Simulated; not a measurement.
What moves the field gradients of Ba3SrZn2W2O12?

Cell of run 1: a Materials Project structure (computed, not necessarily an observed phase).

Space group R3m:H (No. 160); a = 5.8105, c = 28.4556 Å, γ = 120.00°.

| site | Wyckoff | site symmetry | x | y | z |
| --- | --- | --- | --- | --- | --- |
| Ba1 | 3a | 3m | 0.0000 | 0.0000 | 0.8750 |
| Ba2 | 3a | 3m | 0.0000 | 0.0000 | 0.1248 |
| Ba3 | 3a | 3m | 0.0000 | 0.0000 | 0.6252 |
| Sr | 3a | 3m | 0.0000 | 0.0000 | 0.3750 |
| Zn5 | 3a | 3m | 0.0000 | 0.0000 | 0.7499 |
| Zn6 | 3a | 3m | 0.0000 | 0.0000 | 0.2502 |
| W7 | 3a | 3m | 0.0000 | 0.0000 | 0.0004 |
| W8 | 3a | 3m | 0.0000 | 0.0000 | 0.4996 |
| O9 | 9b | .m | 0.6521 | 0.8261 | 0.7066 |
| O10 | 9b | .m | 0.3179 | 0.1589 | 0.5396 |
| O13 | 9b | .m | 0.1584 | 0.3168 | 0.4596 |
| O14 | 9b | .m | 0.8267 | 0.6533 | 0.2942 |

One atom of each set is listed; the run and its k-mesh use a cell of 20 atoms with edges of 10.06, 10.06, 10.06 Å.

All runs are DFT with the program (plane waves and PAW, scalar-relativistic unless spin–orbit coupling is named, Γ-centred meshes, Fermi–Dirac smearing where given) in this cell.

Run 1: PBE, atoms as given; 420 eV, 5×5×5 k-points, smearing 0.02 eV.
Run 2: r2SCAN, atoms as given; 500 eV, 5×5×5 k-points, smearing 0.02 eV.
Run 3: PBEsol, atoms as given; 420 eV, 5×5×5 k-points, smearing 0.02 eV.

(1) What does each run give, and what moves the gradients most?

Answers

(1) 

| run | W7 V_zz (η) | O9 V_zz (η) | O10 V_zz (η) | O13 V_zz (η) | O14 V_zz (η) |
| --- | --- | --- | --- | --- | --- |
| 1 | 0.98 (0.00) | 3.15 (0.17) | 3.40 (0.02) | 3.25 (0.11) | 3.29 (0.09) |
| 2 | 1.08 (0.00) | 3.29 (0.21) | 3.57 (0.02) | 3.41 (0.12) | 3.44 (0.11) |
| 3 | 0.94 (0.00) | 3.05 (0.18) | 3.29 (0.01) | 3.15 (0.11) | 3.19 (0.09) |

V_zz in 10²¹ V/m²; 5 of the 12 sets of like atoms are followed. Against run 1, the gradient tensors on these sites move by at most 0.17 in run 2 (O10), 0.11 in run 3 (O10).

Without spin–orbit coupling the gradients at and beside W can be off by some per cent, at some sites by more. In runs 1, 2, 3 the atoms aren't at the calculated equilibrium (largest force 0.61, 0.84, 0.73 eV/Å). The cell isn't the equilibrium one in runs 2, 3 (calculated pressure -8, -10 GPa), and the entry's cell may itself be off.

Timing: 3 timed runs behind this (inputs of 20 atoms) took 89 s to 3.2 min of wall time each, on one thread of AMD EPYC 7R43 (Zen 3). Launch command: `dft run input.yaml --threads 1 --pin off --max-ram 2560MiB --backend cpu --events-out ev --progress --plain --runs-dir out`. The hosts were shared, so the times are rough. The program was a development build.
